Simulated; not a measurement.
## Nb₂CS₂ (R-3m): electronic heat capacity and spin susceptibility from the density of states

These are results of an electronic-structure code, DFT PBE+D3(BJ), scalar-relativistic, plane waves, PAW, not measurements.

Plane waves to 420 eV, a k mesh through Γ of 12×12×12 on the computed 5-atom cell and Gaussian smearing (0.10 eV); no spin polarisation.

Relaxed cell: R-3m, a = 3.254 Å, b = 3.254 Å, c = 24.992 Å, α = 90.00°, β = 90.00°, γ = 120.00°, 5 atoms in the primitive cell. Whether it is the stable form of this composition wasn't checked.

The density of states at the Fermi level is 1.381 states/eV in the cell of 5 atoms (1 formula unit; both spins, tetrahedra on a 18×18×18 mesh).

Task: What Sommerfeld coefficient and Pauli susceptibility does this give?

Result: Per formula unit N(E_F) = 1.381 states/eV. γ = (π²/3) k_B² N(E_F) N_A = 2.357 mJ/(mol K²) per state/eV, so γ = 3.3 mJ/(mol K²), a mole of formula units. χ_P = μ_B² N(E_F) N_A = 3.23×10⁻⁵ emu/mol per state/eV gives 4.5×10⁻⁵ emu/mol. This is the bare band result: a measured γ of the same phase is as a rule larger by a factor 1 + λ from phonons and spin fluctuations, the spin part of χ is larger by the Stoner factor, and a measured χ also holds orbital and core terms. N(E_F) at one energy is sensitive to the mesh where the density of states has sharp peaks.

Cost: the PBE+D3(BJ) single point behind this (5 atoms in its input) needed 1.7 min on one thread (processor not recorded). The program was a development build.
